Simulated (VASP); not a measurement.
Crystal: TiRh.

```xyz
2
Lattice="3.1152 0.0000 0.0000 0.0000 3.1152 0.0000 0.0000 0.0000 3.1152" Properties=species:S:1:pos:R:3 pbc="T T T"
Rh    0.0000    0.0000    0.0000
Ti    1.5576    1.5576    1.5576
```

The cell comes from a database or a generator and needn't be the stable form of this composition.

| Property | Result |
| --- | --- |
| Program | VASP 6.6.1 |
| Task | single point |
| Functional | PBE |
| Potentials or basis | VASP PAW PBE potentials, release 64 (Rh_pv, Ti_sv) |
| Cutoff | 520 eV |
| k mesh | 9 × 9 × 9 |
| Occupations | fermi-dirac, width 0.05 eV |
| Spin | no spin polarisation |

On this cell: pressure -0.9 GPa; largest force zero by symmetry; band gap on the k mesh none (metal or under the smearing width).

The same run follows on a disturbed copy (atoms moved at random, drawn with an rms of 0.05 Å):

```
Rh Ti
1.0
     3.11520    0.00000    0.00000
     0.00000    3.11520    0.00000
     0.00000    0.00000    3.11520
Rh Ti
1 1
Direct
  0.99062 0.00905 0.01545
  0.50750 0.49738 0.48607
```

Q: What changes?

A: The energy (extrapolated to zero smearing) moves by +12.2 meV/atom; pressure -0.3 GPa; largest force 0.441 eV/Å; band gap on the k mesh none (metal or under the smearing width).

Forces on the atoms (eV/Å):
```
Rh   0.209 -0.145 -0.361
Ti  -0.209  0.145  0.361
```

Stress tensor (GPa, compression positive):
```
-0.12 -0.07 -0.17
-0.07  0.00  0.12
-0.17  0.12 -0.64
```

Of two timed runs behind this (PBE single point; inputs of 2 atoms), the shorter took 20 s of wall time and the longer 1.7 min, on one MPI rank of Intel Xeon Platinum 8559C (Emerald Rapids). Launch command: `mpirun -np 1 vasp_std > vasp.out`. The hosts were shared with other jobs, which can slow a run.
